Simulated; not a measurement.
# Hf2Al4C5: melt and quench

Aim: for Hf2Al4C5, make an amorphous cell by melting and quenching in short dynamics.

Program: an electronic-structure code. Level of theory: DFT PBE, scalar-relativistic, plane waves, PAW. These are calculated values, not measurements.

2 further runs of the same task are left out: 2 set aside as unsound or not needed.

### 1 The structure to begin with

The cell holds 22 atoms (C10Al8Hf4): a = 6.637 Å, b = 6.604 Å, c = 6.483 Å, α = 90.95°, β = 90.23°, γ = 88.04°.

It is the last frame of an earlier stage of the same melt, run at 1680 K.

Structure file:

```
CELL_PARAMETERS angstrom
6.63608 0.11312 -0.01247
0.11312 6.60315 -0.05432
-0.01247 -0.05432 6.48259
ATOMIC_POSITIONS crystal
Hf 0.40883 0.41016 0.11534
Hf 0.33690 0.95817 0.90027
Hf 0.84727 0.59047 0.11716
Hf 0.60482 0.26322 0.50520
Al 0.97051 0.11769 0.11281
Al 0.14795 0.96248 0.45838
Al 0.94541 0.61798 0.65995
Al 0.12853 0.32582 0.83214
Al 0.20640 0.33990 0.47204
Al 0.47333 0.63981 0.67641
Al 0.55005 0.79315 0.29859
Al 0.84560 0.99092 0.75920
C 0.52659 0.08648 0.13391
C 0.89325 0.34596 0.34106
C 0.23320 0.64978 0.89254
C 0.65653 0.45541 0.84890
C 0.03713 0.75783 0.91940
C 0.92031 0.15947 0.43587
C 0.59645 0.90390 0.59435
C 0.84080 0.32382 0.88872
C 0.70086 0.95705 0.07242
C 0.33728 0.18253 0.67528
```

### 2 Dynamics at 300 K

One k point, a Fermi-Dirac width of 0.050 eV and a fixed cell.

The input, input.yaml:

```yaml
crystal:
  lattice:
    - [6.636077, 0.113117, -0.012467]
    - [0.113117, 6.603146, -0.054315]
    - [-0.012467, -0.054315, 6.482592]
  atoms:
    - { symbol: Hf, position: [0.4088334413, 0.4101601902, 0.1153351126] }
    - { symbol: Hf, position: [0.3369002703, 0.9581714609, 0.900272472] }
    - { symbol: Hf, position: [0.8472697191, 0.5904681973, 0.1171593504] }
    - { symbol: Hf, position: [0.6048222547, 0.2632218541, 0.5052042679] }
    - { symbol: Al, position: [0.9705140131, 0.1176878773, 0.1128080021] }
    - { symbol: Al, position: [0.1479501086, 0.962479978, 0.4583800412] }
    - { symbol: Al, position: [0.9454090509, 0.6179846758, 0.6599493902] }
    - { symbol: Al, position: [0.1285255615, 0.3258159247, 0.8321384448] }
    - { symbol: Al, position: [0.2064021975, 0.3399027973, 0.4720373317] }
    - { symbol: Al, position: [0.4733345708, 0.6398107714, 0.6764054164] }
    - { symbol: Al, position: [0.5500475198, 0.7931489388, 0.2985919722] }
    - { symbol: Al, position: [0.8455998253, 0.9909158942, 0.7591961347] }
    - { symbol: C, position: [0.5265889967, 0.0864794139, 0.1339061353] }
    - { symbol: C, position: [0.8932475927, 0.3459607131, 0.3410644225] }
    - { symbol: C, position: [0.2332040503, 0.6497819062, 0.892542455] }
    - { symbol: C, position: [0.6565326079, 0.4554090442, 0.8488961439] }
    - { symbol: C, position: [0.0371302091, 0.7578264375, 0.9193990386] }
    - { symbol: C, position: [0.9203108883, 0.1594668231, 0.4358710782] }
    - { symbol: C, position: [0.5964476381, 0.9038964166, 0.5943513338] }
    - { symbol: C, position: [0.8407977033, 0.3238192662, 0.8887192903] }
    - { symbol: C, position: [0.7008621514, 0.957054323, 0.0724212458] }
    - { symbol: C, position: [0.3372826116, 0.1825295366, 0.6752810272] }
  symmetry: { detect: false }
basis:
  ecutwfc: 420
  xc_grid: 1
kpoints:
  mp_grid: { grid: [1, 1, 1], shift: [0.25, 0.25, 0.25] }
hamiltonian:
  xc: pbe
scf:
  occupations: { method: fermi_dirac, width: 0.05 }
  lower_state_search: "off"
  convergence: { dr2_threshold: 1.0e-05 }
output:
  forces: true
  stress: true
md:
  timestep: 2.0
  n_steps: 120
  ensemble: nvt_langevin
  friction: 0.03
  temperature: 300.0
  initial_velocities: maxwell_boltzmann
  seed: 12532
```

Run with:

```
dft run input.yaml --threads 2 --pin off --max-ram 5120MiB --backend cpu --events-out ev --progress --plain --runs-dir out
```

Standard output, cut to the lines that bear on the results:

```text
Warning: scf.convergence.dr2_threshold = 1e-5 eV is looser than this run's default, which is 1e-7 eV or tighter. The error in the forces grows as the threshold's square root, so leave the key out unless less accurate forces are enough
Warning: output.stress: scf.convergence.dr2_threshold = 1e-5 eV is looser than the 2.2e-9 eV advised for a printed stress (1e-10 eV for each atom of the cell: 22). What an SCF threshold leaves in a stress goes as its square root, and in the free energy as the threshold itself, and one [...]
Warning: RAYON_NUM_THREADS=2 ignored (pool sized by the plan → 2); use --threads N
[...]
Pseudopotentials: kind: paw
Pseudopotential: Hf, paw, valence charge 26, recommended cutoff 420 eV (normal), Hf.paw
Pseudopotential: Al, paw, valence charge 3, recommended cutoff 420 eV (normal), Al.paw
Pseudopotential: C, paw, valence charge 4, recommended cutoff 420 eV (normal), C.paw
Functional definition: PBE
[...]
Crystal: 22 atoms, lattice volume = 283.957 Å³
Basis set: ecut = 420 eV, 5555 PW (Γ)
Bands: 106, of which v1, the nominal top of the filled ones, is band 84 counted from 1 (83 counted from 0)
Symmetry: 1 space group operations
k-points: 1
[...]
SCF iter   1: F=—  HF=-69684.921991 eV  |F-HF|=—  |Δ(HF+E_count)|=         —  Δρ=1.12e-2  dr2=5.63e-1  ethr=1.77e-3  ⟨swp⟩=6.0  Hψ=399  notcnv=0
[...]
md step     0: t =     0.00 fs  T =   286.4 K  F+E_penalty+E_count = -69684.80386823 eV  E_kin = 0.814338 eV  P_inst = 5.0011 GPa  (7 SCF iters)
[...]
md step     8: t =    16.00 fs  T =   570.1 K  F+E_penalty+E_count = -69686.06505993 eV  E_kin = 1.621187 eV  P_inst = 3.6530 GPa  (3 SCF iters)
[...]
md step    16: t =    32.00 fs  T =   480.1 K  F+E_penalty+E_count = -69686.60662442 eV  E_kin = 1.365192 eV  P_inst = 1.7921 GPa  (4 SCF iters)
[...]
md step    24: t =    48.00 fs  T =   362.7 K  F+E_penalty+E_count = -69686.77922144 eV  E_kin = 1.031545 eV  P_inst = 1.5836 GPa  (4 SCF iters)
[...]
md step    31: t =    62.00 fs  T =   394.0 K  F+E_penalty+E_count = -69687.14200790 eV  E_kin = 1.120507 eV  P_inst = 0.3948 GPa  (3 SCF iters)
md step    32: t =    64.00 fs  T =   440.0 K  F+E_penalty+E_count = -69687.18529094 eV  E_kin = 1.251248 eV  P_inst = 0.3622 GPa  (4 SCF iters)
```

### 3 More of the same log: Langevin dynamics at 300 K from the last frame before

The log, continued, cut to the lines that bear on the results:

```text
md step    33: t =    66.00 fs  T =   402.4 K  F+E_penalty+E_count = -69687.21466894 eV  E_kin = 1.144186 eV  P_inst = 0.3620 GPa  (3 SCF iters)
[...]
md step    55: t =   110.00 fs  T =   505.0 K  F+E_penalty+E_count = -69687.90723663 eV  E_kin = 1.436119 eV  P_inst = 1.6469 GPa  (4 SCF iters)
[...]
md step    77: t =   154.00 fs  T =   271.7 K  F+E_penalty+E_count = -69688.17672292 eV  E_kin = 0.772762 eV  P_inst = 1.8799 GPa  (4 SCF iters)
[...]
md step    99: t =   198.00 fs  T =   273.0 K  F+E_penalty+E_count = -69688.06336322 eV  E_kin = 0.776468 eV  P_inst = 0.7212 GPa  (4 SCF iters)
[...]
md step   119: t =   238.00 fs  T =   292.0 K  F+E_penalty+E_count = -69688.05732412 eV  E_kin = 0.830450 eV  P_inst = 0.5428 GPa  (3 SCF iters)
[...]
md step   120: t =   240.00 fs  T =   269.6 K  F+E_penalty+E_count = -69688.05567001 eV  E_kin = 0.766542 eV  P_inst = 0.4154 GPa  (6 SCF iters)
SCF converged after 6 iterations
Free energy (F): -69688.055670 eV
[...]
E sigma→0 (E₀):  -69688.053103 eV
Entropy (-TS):   -0.005133 eV (-0.233 meV/atom)
Fermi energy:    12.338722 eV
[...]
--- Forces (eV/Å), atoms counted from 1 ---
  atom   1  Hf     0.71085003     0.67967698    -0.10644325
  atom   2  Hf    -0.30222332    -0.98042003     0.45407585
  atom   3  Hf     0.02028706     0.34566808    -0.42988910
  atom   4  Hf     0.28438909    -0.00736237     0.24852927
  atom   5  Al     0.49753909     0.09225896    -0.00735410
  atom   6  Al    -0.32322116     0.50830883    -0.01892125
  atom   7  Al     0.45355021    -0.03385314     0.55822135
  atom   8  Al    -0.18979865     0.08353855     0.86876696
[...]
--- Stress (GPa, compression-positive) ---
       -1.775768       2.463649      -2.836097
        2.463647      -3.730452      -0.240078
       -2.836094      -0.240082       5.887328
  P = ⅓ Tr σ = 0.1270 GPa (1.270 kbar)
--- MD trajectory: 120 steps, t = 0.0 → 240.0 fs ---
  final state: T = 269.6 K   F+E_penalty+E_count = -69688.05567001 eV   E_kin = 0.766542 eV
```

Wall time 2.6 min (2 threads of Arm Neoverse V2, shared host); peak memory 0.49 GiB.

### 4 What the atoms did

One step in 5; energies are changes from step 0; msd is the mean square displacement from the start, the centre of mass held:

| time (fs) | T (K) | potential energy change (meV/atom) | pressure (GPa) | msd Al (Å²) | msd C (Å²) | msd Hf (Å²) |
| --- | --- | --- | --- | --- | --- | --- |
| 0.0 | 286 | 0.0 | 5.0 | 0.000 | 0.000 | 0.000 |
| 10.0 | 485 | -34.6 | 4.5 | 0.003 | 0.009 | 0.000 |
| 20.0 | 670 | -71.8 | 3.0 | 0.013 | 0.037 | 0.001 |
| 30.0 | 540 | -82.9 | 1.9 | 0.030 | 0.072 | 0.003 |
| 40.0 | 332 | -83.6 | 2.0 | 0.047 | 0.089 | 0.006 |
| 50.0 | 345 | -91.3 | 1.4 | 0.061 | 0.077 | 0.009 |
| 60.0 | 376 | -103.6 | 0.5 | 0.067 | 0.060 | 0.013 |
| 70.0 | 362 | -110.9 | 0.8 | 0.065 | 0.054 | 0.018 |
| 80.0 | 295 | -112.8 | 2.2 | 0.064 | 0.055 | 0.023 |
| 90.0 | 386 | -121.9 | 1.5 | 0.070 | 0.058 | 0.028 |
| 100.0 | 415 | -124.1 | 1.7 | 0.087 | 0.066 | 0.032 |
| 110.0 | 505 | -141.1 | 1.6 | 0.113 | 0.073 | 0.036 |
| 120.0 | 382 | -143.8 | 0.2 | 0.127 | 0.083 | 0.040 |
| 130.0 | 383 | -144.0 | 0.0 | 0.138 | 0.094 | 0.045 |
| 140.0 | 223 | -146.3 | 1.1 | 0.145 | 0.108 | 0.046 |
| 150.0 | 237 | -152.5 | 1.5 | 0.145 | 0.116 | 0.045 |
| 160.0 | 267 | -153.1 | 2.4 | 0.144 | 0.111 | 0.045 |
| 170.0 | 299 | -154.1 | 2.2 | 0.143 | 0.109 | 0.047 |
| 180.0 | 246 | -154.0 | 1.7 | 0.140 | 0.109 | 0.049 |
| 190.0 | 260 | -149.3 | 1.7 | 0.140 | 0.103 | 0.049 |
| 200.0 | 263 | -148.9 | 0.5 | 0.142 | 0.098 | 0.048 |
| 210.0 | 315 | -151.9 | 0.5 | 0.150 | 0.094 | 0.052 |
| 220.0 | 303 | -150.2 | 1.2 | 0.165 | 0.094 | 0.055 |
| 230.0 | 265 | -145.5 | 1.1 | 0.174 | 0.102 | 0.057 |
| 240.0 | 270 | -147.8 | 0.4 | 0.167 | 0.115 | 0.059 |

time (fs), T (K) and a bar:
```
      0.0        286 ###
     10.0        485 #################
     20.0        670 ##############################
     32.0        480 #################
     42.0        325 ######
     52.0        304 #####
     62.0        394 ###########
     74.0        328 ######
     84.0        359 ########
     94.0        376 ##########
    104.0        447 ###############
    114.0        430 #############
    126.0        346 ########
    136.0        307 #####
    146.0        263 ##
    156.0        282 ###
    166.0        262 ##
    178.0        237 
    188.0        249 #
    198.0        273 ##
    208.0        308 #####
    220.0        303 #####
    230.0        265 ##
    240.0        270 ##
```

Pair distribution over the second half of the run:

| r (Å) | g C–C | g Al–C | g Al–Al |
| --- | --- | --- | --- |
| 0.68 | 0.00 | 0.00 | 0.00 |
| 0.84 | 0.00 | 0.00 | 0.00 |
| 1.00 | 0.00 | 0.00 | 0.00 |
| 1.16 | 0.00 | 0.00 | 0.00 |
| 1.32 | 1.14 | 0.00 | 0.00 |
| 1.48 | 4.74 | 0.00 | 0.00 |
| 1.64 | 0.07 | 0.00 | 0.00 |
| 1.80 | 0.00 | 0.16 | 0.00 |
| 1.96 | 0.00 | 3.55 | 0.00 |
| 2.12 | 0.00 | 4.37 | 0.00 |
| 2.28 | 0.00 | 1.81 | 0.03 |
| 2.44 | 0.00 | 0.37 | 1.10 |
| 2.60 | 0.00 | 0.12 | 2.43 |
| 2.76 | 0.11 | 0.16 | 3.20 |
| 2.92 | 0.97 | 0.47 | 2.70 |
| 3.08 | 2.06 | 0.97 | 1.48 |

First peaks of g(r) (not always the tallest), and, where a minimum follows, the mean number of second-named atoms round a first-named one up to the next minimum:

| pair | peak (Å) | height | minimum (Å) | neighbours |
| --- | --- | --- | --- | --- |
| C–C | 1.48 | 4.7 | 1.72 | 0.8 |
| Al–C | 2.04 | 5.0 | 2.68 | 3.3 |
| Al–Al | 2.76 | 3.2 | - | - |

### 5 Frames from the trajectory

Positions (Å) and forces (eV/Å):

```xyz
22
Lattice="6.636 0.113 -0.012 0.113 6.603 -0.054 -0.012 -0.054 6.483" Properties=species:S:1:pos:R:3:forces:R:3 pbc="T T T" time_fs=48.0 T=363 dE=-1.9754
Hf    2.787    2.749    0.692    2.005    0.716   -0.388
Hf    2.328    6.355    5.870    1.353    0.031    0.069
Hf    5.643    4.019    0.696   -0.130    0.503    0.193
Hf    4.089    1.649    3.245   -0.696   -0.479    0.663
Al    6.503    0.900    0.643   -0.131   -0.045    0.744
Al    1.222    6.030    3.016   -0.889    0.713   -0.565
Al    6.112    4.168    4.111   -0.405   -0.323    0.091
Al    1.063    2.220    5.325   -0.539    0.388   -0.428
Al    1.381    2.431    2.796   -0.175   -0.358    0.928
Al    3.175    4.196    4.396    1.058   -1.101    0.250
Al    3.550    5.451    2.087    0.650   -0.173   -0.925
Al    5.757    6.630    4.765    0.588   -0.374    0.572
C     3.775    0.785    0.898   -0.483    0.021   -0.402
C     6.058    2.490    2.350   -0.242    0.345   -0.903
C     1.697    4.160    5.724   -0.014   -0.296   -0.258
C     4.646    2.999    5.384   -1.319    1.043   -0.594
C     0.464    4.955    5.931   -0.024   -0.276   -0.196
C     6.299    1.142    2.675   -0.536   -0.774   -0.041
C     4.125    5.891    3.928    0.426   -0.020    0.090
C     5.768    2.124    5.297   -0.689   -0.175    0.633
C     4.825    6.382    0.549   -0.249   -0.035    0.380
C     1.894    0.932    4.165    0.430    0.669    0.091
22
Lattice="6.636 0.113 -0.012 0.113 6.603 -0.054 -0.012 -0.054 6.483" Properties=species:S:1:pos:R:3:forces:R:3 pbc="T T T" time_fs=96.0 T=388 dE=-2.6198
Hf    2.860    2.792    0.634    0.163   -0.152   -0.799
Hf    2.388    6.337    5.849    0.318    0.158   -0.252
Hf    5.557    4.101    0.667    1.460    0.026   -0.607
Hf    4.100    1.537    3.267   -1.416   -0.605    0.422
Al    6.445    1.049    0.763   -0.167   -0.064   -0.874
Al    1.176    6.253    2.927    0.029   -0.148   -0.342
Al    5.902    4.285    3.979   -0.081   -0.853   -0.383
Al    0.939    2.304    5.225    0.580    0.380    0.292
Al    1.322    2.410    2.749   -0.033    0.277    0.252
Al    3.218    4.084    4.378    0.378   -0.153   -0.726
Al    3.535    5.277    2.005   -0.086    0.836    0.953
Al    5.897    6.536    4.963   -0.357    0.117    0.707
C     3.700    0.768    0.939    0.272   -1.568   -0.580
C     5.941    2.511    2.150   -0.105   -0.462    1.347
C     1.805    4.169    5.670   -1.952   -0.024    0.739
C     4.506    2.939    5.327   -0.853    0.888   -0.095
C     0.419    4.781    5.686    0.933    0.456   -0.385
C     6.138    1.144    2.702    0.501    0.626   -0.461
C     4.267    5.757    3.947    0.285   -0.058   -0.781
C     5.693    2.250    5.482    0.309   -1.479    0.353
C     4.693    6.267    0.536   -0.259    1.537    0.495
C     1.964    1.040    4.134    0.080    0.267    0.716
22
Lattice="6.636 0.113 -0.012 0.113 6.603 -0.054 -0.012 -0.054 6.483" Properties=species:S:1:pos:R:3:forces:R:3 pbc="T T T" time_fs=144.0 T=261 dE=-3.2926
Hf    2.902    2.801    0.582   -0.337    0.621   -0.733
Hf    2.477    6.349    5.848   -0.626    0.282   -0.501
Hf    5.635    4.121    0.602    0.437    1.679   -0.457
Hf    4.091    1.474    3.306   -0.207    0.001    0.536
Al    6.503    1.193    0.650    0.125   -0.017    0.171
Al    1.080    6.296    2.784   -0.089    0.274    0.621
Al    5.988    4.266    3.663   -0.056    0.443   -0.040
Al    0.828    2.507    5.214    0.801   -1.127   -0.575
Al    1.345    2.488    2.801    0.227   -0.061   -0.482
Al    3.337    4.079    4.396   -0.500   -0.439    0.300
Al    3.605    5.467    2.094   -0.409   -0.715   -0.805
Al    5.653    6.437    5.172    0.400   -0.304    0.391
C     3.548    0.707    1.091    0.486   -0.158   -0.210
C     5.819    2.663    2.232    0.546   -0.859    0.499
C     1.628    4.194    5.920    0.663    0.416   -0.368
C     4.488    2.879    5.438   -1.174    0.820   -0.240
C     0.405    4.808    5.403   -0.490   -0.060    0.173
C     6.234    1.284    2.560   -0.810    0.397    0.197
C     4.433    5.672    3.828    0.017    0.178    0.649
C     5.611    2.056    5.509    0.813   -0.886    0.376
C     4.682    6.382    0.605    0.262   -0.595   -0.364
C     1.965    1.068    4.151   -0.078    0.113    0.861
22
Lattice="6.636 0.113 -0.012 0.113 6.603 -0.054 -0.012 -0.054 6.483" Properties=species:S:1:pos:R:3:forces:R:3 pbc="T T T" time_fs=192.0 T=254 dE=-3.2592
Hf    2.863    2.830    0.594    0.639   -0.590    0.171
Hf    2.497    6.391    5.839   -0.235   -0.031   -0.219
Hf    5.751    4.160    0.624    0.412   -0.138   -0.627
Hf    4.079    1.454    3.326    0.188    0.276    0.340
Al    6.574    1.150    0.755   -0.380    0.219   -0.923
Al    1.023    6.327    2.957    0.674   -0.230    0.127
Al    6.076    4.380    3.587   -0.833   -0.551   -0.388
Al    0.847    2.448    5.257   -0.342   -0.940   -0.843
Al    1.362    2.362    2.765    0.169    0.530    0.022
Al    3.223    4.049    4.455    1.101    0.052   -0.713
Al    3.583    5.291    2.007   -0.184    0.206    0.874
Al    5.708    6.403    5.170    0.091    0.231    0.587
C     3.770    0.657    1.027   -1.052    0.482    0.183
C     5.963    2.590    2.261   -0.602    1.013    0.421
C     1.719    4.192    5.804   -0.073    0.235    0.335
C     4.426    3.003    5.602    1.425   -1.018   -0.559
C     0.478    4.718    5.286   -1.231    0.608    0.269
C     6.161    1.218    2.634    0.275   -0.201    0.294
C     4.322    5.712    3.874    0.231   -0.415   -0.025
C     5.584    2.085    5.630   -0.118    0.200    0.045
C     4.719    6.214    0.578    0.587    0.100   -0.305
C     2.021    1.117    4.173   -0.740   -0.037    0.933
22
Lattice="6.636 0.113 -0.012 0.113 6.603 -0.054 -0.012 -0.054 6.483" Properties=species:S:1:pos:R:3:forces:R:3 pbc="T T T" time_fs=240.0 T=270 dE=-3.2518
Hf    2.808    2.790    0.607    0.711    0.680   -0.106
Hf    2.553    6.405    5.794   -0.302   -0.980    0.454
Hf    5.828    4.218    0.587    0.020    0.346   -0.430
Hf    4.075    1.445    3.345    0.284   -0.007    0.249
Al    6.543    1.197    0.735    0.498    0.092   -0.007
Al    1.157    6.288    2.944   -0.323    0.508   -0.019
Al    6.008    4.406    3.527    0.454   -0.034    0.558
Al    0.814    2.388    5.134   -0.190    0.084    0.869
Al    1.361    2.533    2.841    0.083   -0.226   -0.917
Al    3.314    3.970    4.340    0.116    0.177    0.931
Al    3.597    5.382    2.001    0.233    0.190    0.202
Al    5.740    6.483    5.207   -0.621   -0.584   -0.633
C     3.723    0.785    1.053    0.195   -1.504   -0.230
C     5.877    2.694    2.325    0.134   -0.688    0.135
C     1.651    4.158    5.837   -0.582    0.940   -0.507
C     4.507    2.916    5.659   -0.717   -0.181   -0.658
C     0.490    5.006    5.457    0.467   -0.826   -0.151
C     6.180    1.278    2.594    0.238    0.331    0.910
C     4.460    5.608    3.855   -0.888    0.769    0.310
C     5.595    1.985    5.629    0.668    0.697   -0.343
C     4.835    6.414    0.608   -0.773   -0.147    0.018
C     1.983    1.079    4.247    0.297    0.368   -0.635
```

### 6 The stages side by side

Means over the second half of each stage, earlier sessions' stages included (the first, hottest stages at a lower cutoff are left out); the pressure holds its kinetic part:

| thermostat (K) | duration (fs) | mean T (K) | mean P (GPa) | mean potential energy over the last stage (meV/atom) | largest msd at the end (Å²) | wall time |
| --- | --- | --- | --- | --- | --- | --- |
| 4200 | 260 | 4426 | 16.0 | 484 | 3.53 | 3.8 min |
| 3020 | 186 | 2655 | 12.0 | 374 | 1.03 | 2.6 min |
| 1680 | 182 | 1854 | 7.5 | 235 | 0.58 | 2.4 min |
| 300 | 240 | 279 | 1.2 | 0 | 0.16 | 2.6 min |

### 7 Results

```
                               quantity                          value
                          300 K: length              120 steps of 2 fs
300 K: temperature, first and last step                  286 and 270 K
        300 K: temperature, second half  mean 279 K, from 222 to 384 K
```

What this shows: Against a set 300 K the second half averages 279 K with a spread of 39 K (in equilibrium 22 atoms would scatter by about 52 K, over a far longer run). The thermostat is lowered by 3900 K within 608 fs (some 6×10^15 K/s), far faster than any real quench. 240 fs on 22 atoms is far too short and small for converged averages. The runs treat Hf without spin-orbit coupling.
